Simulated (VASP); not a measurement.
# LiF: kernels and solvers of the Casida equation on one ground state

LiF, Fm-3m (no. 225), 2 atoms in the cell. DDH, TDDFT by the Casida equation; PAW potentials F_GW, Li_GW (PBE set).

## Input

INCAR.step1:
```
PREC     = Accurate       # precision mode
ENCUT    = 490            # plane-wave cutoff, eV
ISMEAR   = 0              # smearing method
SIGMA    = 0.02           # smearing width, eV
EDIFF    = 1E-8           # SCF threshold, eV
LASPH    = True           # aspherical terms in the spheres
KPAR     = 4            
LWAVE    = False          # write WAVECAR
LCHARG   = False          # write CHGCAR
LEPSILON = True           # dielectric tensor by DFPT
LRPA     = True          
```

INCAR.step2:
```
PREC     = Accurate       # precision mode
ENCUT    = 490            # plane-wave cutoff, eV
ISMEAR   = 0              # smearing method
SIGMA    = 0.02           # smearing width, eV
EDIFF    = 1E-5           # SCF threshold, eV
LASPH    = True           # aspherical terms in the spheres
KPAR     = 4            
LWAVE    = True           # write WAVECAR
LCHARG   = False          # write CHGCAR
NBANDS   = 16             # bands
```

INCAR.step3, as INCAR.step2 but for:
```
- EDIFF = 1E-5
+ EDIFF = 1E-7
+ LOPTICS = True
+ ALGO = Normal
+ NEDOS = 2000
+ CSHIFT = 0.1
+ GGA = PE
+ LHFCALC = True
+ LMODELHF = True
+ AEXX = 0.5173
+ HFSCREEN = 1.47
+ ISTART = 1
+ PRECFOCK = Fast
```

INCAR.step4, as INCAR.step3 but for:
```
- LWAVE = True
- LOPTICS = True
- ALGO = Normal
- NEDOS = 2000
- CSHIFT = 0.1
+ LWAVE = False
+ ALGO = TDHF
+ NBANDSO = 4
+ NBANDSV = 4
+ IBSE = 2
+ NBSEEIG = 4
+ LHARTREE = True
+ LADDER = True
+ LFXC = False
+ ENCUTGW = 150
+ ANTIRES = 0
+ OMEGAMAX = 25
+ CSHIFT = 0.15
+ NOMEGA = 1000
```

INCAR.step5, as INCAR.step4 but for:
```
- ANTIRES = 0
+ ANTIRES = 1
```

INCAR.step6 changes the same tag again: ANTIRES = 2.

INCAR.step7, as INCAR.step6 but for:
```
- LHARTREE = True
- LADDER = True
- ANTIRES = 2
+ LHARTREE = False
+ LADDER = False
+ ANTIRES = 0
```

INCAR.step8, as INCAR.step7 but for:
```
- LHARTREE = False
- ANTIRES = 0
+ LHARTREE = True
+ ANTIRES = 2
```

INCAR.step9, as INCAR.step8 but for:
```
- IBSE = 2
- LADDER = False
- ANTIRES = 2
+ IBSE = 3
+ LADDER = True
+ ANTIRES = 0
+ BSEPREC = High
```

INCAR.step10, as INCAR.step9 but for:
```
- IBSE = 3
- BSEPREC = High
+ IBSE = 1
```

INCAR.step11, as INCAR.step10 but for:
```
- IBSE = 1
+ IBSE = 0
```

INCAR.step12, as INCAR.step11 but for:
```
- IBSE = 0
+ IBSE = 2
+ LTRIPLET = True
```

INCAR.step13, as INCAR.step12 but for:
```
- LHARTREE = True
- LTRIPLET = True
+ LHARTREE = False
```

INCAR.step14, as INCAR.step13 but for:
```
- LHARTREE = False
- LFXC = False
+ LHARTREE = True
+ LFXC = True
```

INCAR.step15, as INCAR.step14 but for:
```
- KPAR = 4
- IBSE = 2
- LFXC = True
+ IBSE = 0
+ LFXC = False
```

KPOINTS.step1:
```
k-points
0
Gamma
  10 10 10
```

KPOINTS.step2:
```
k-points
0
Gamma
  6 6 6
```

POSCAR:
```
LiF
1.0
    0.0000000000      2.0140000000      2.0140000000
    2.0140000000      0.0000000000      2.0140000000
    2.0140000000      2.0140000000      0.0000000000
F Li
1 1
Direct
    0.5000000000      0.5000000000      0.5000000000
    0.0000000000      0.0000000000      0.0000000000
```

Commands (each step's output is kept before the next begins):
```
cat potpaw_PBE.64/F_GW/POTCAR potpaw_PBE.64/Li_GW/POTCAR > POTCAR
cp INCAR.step1 INCAR
cp KPOINTS.step1 KPOINTS
mpirun -np 4 vasp_std > vasp.out
rm WAVECAR CHG
cp INCAR.step2 INCAR
cp KPOINTS.step2 KPOINTS
mpirun -np 4 vasp_std > vasp.out
cp INCAR.step3 INCAR
mpirun -np 4 vasp_std > vasp.out
cp INCAR.step4 INCAR
mpirun -np 4 vasp_std > vasp.out
cp INCAR.step5 INCAR
mpirun -np 4 vasp_std > vasp.out
cp INCAR.step6 INCAR
mpirun -np 4 vasp_std > vasp.out
cp INCAR.step7 INCAR
mpirun -np 4 vasp_std > vasp.out
cp INCAR.step8 INCAR
mpirun -np 4 vasp_std > vasp.out
cp INCAR.step9 INCAR
mpirun -np 4 vasp_std > vasp.out
cp INCAR.step10 INCAR
mpirun -np 4 vasp_std > vasp.out
cp INCAR.step11 INCAR
mpirun -np 4 vasp_std > vasp.out
cp INCAR.step12 INCAR
mpirun -np 4 vasp_std > vasp.out
cp INCAR.step13 INCAR
mpirun -np 4 vasp_std > vasp.out
cp INCAR.step14 INCAR
mpirun -np 4 vasp_std > vasp.out
cp INCAR.step15 INCAR
mpirun -np 1 vasp_std > vasp.out
```

## Result

- Direct gap on the mesh (eV): 16.11
- Gap on the mesh (eV): 16.11
- Bands: 16

One ground state, settings moved in the last step alone:

| Settings | ε at zero frequency | First excitation (eV) | First bright (eV) | Time (s) |
|---|---|---|---|---|
| LOPTICS | 1.55 | – | – | 83 |
| Hartree and ladder terms, Tamm-Dancoff | 1.33 | 13.805 | 13.805 | 18 |
| Hartree and ladder terms, ANTIRES 1 | 1.33 | 13.838 | 13.838 | 25 |
| Hartree and ladder terms, ANTIRES 2 | 1.33 | 13.805 | 13.805 | 26 |
| independent particles | 1.26 | 16.114 | 16.114 | 4 |
| RPA: Hartree term alone, ANTIRES 2 | 1.25 | 16.117 | 16.117 | 12 |
| Lanczos (IBSE 3) | 1.33 | – | – | 18 |
| time evolution (IBSE 1) | 1.32 | – | – | 22 |
| KPAR with the old driver (IBSE 0) | – | – | – | no result |
| triplet | – | 13.612 | – | 11 |
| ladder without the Hartree term | 1.33 | 13.612 | 13.612 | 11 |
| with the local kernel | 1.33 | 13.765 | 13.765 | 18 |
| old driver (IBSE 0) on one core | 1.33 | 13.805 | 13.805 | 52 |

Make-up of the lowest excitation in the first BSE or Casida row on this mesh, one of several of nearly equal energy, so its shares depend on the choice among them:

| k point | From band | To band | Share |
|---|---|---|---|
| 0.000 0.000 0.000 | 4 | 5 | 0.22 |
| 0.000 0.167 0.000 | 4 | 5 | 0.05 |
| 0.000 -0.167 0.000 | 4 | 5 | 0.05 |
| 0.000 0.000 -0.167 | 4 | 5 | 0.04 |
| 0.000 0.000 0.167 | 4 | 5 | 0.04 |
| 0.167 0.000 0.000 | 4 | 5 | 0.03 |

AEXX = 0.5173 is one over the ε of the first step (1.9), and HFSCREEN = 1.47 comes from a published table.

Limits: The 6×6×6 mesh is coarse for a spectrum: peaks stand apart that a denser mesh merges, and ε at zero frequency isn't converged; the pairs hold 4 valence and 4 conduction bands, and what lies beyond is missing from ε.

VASP 6.6.1 took 329 s on up to 4 cores (Intel Xeon Platinum 8259CL @ 2.50GHz (Skylake/Cascade Lake)), a shared host.
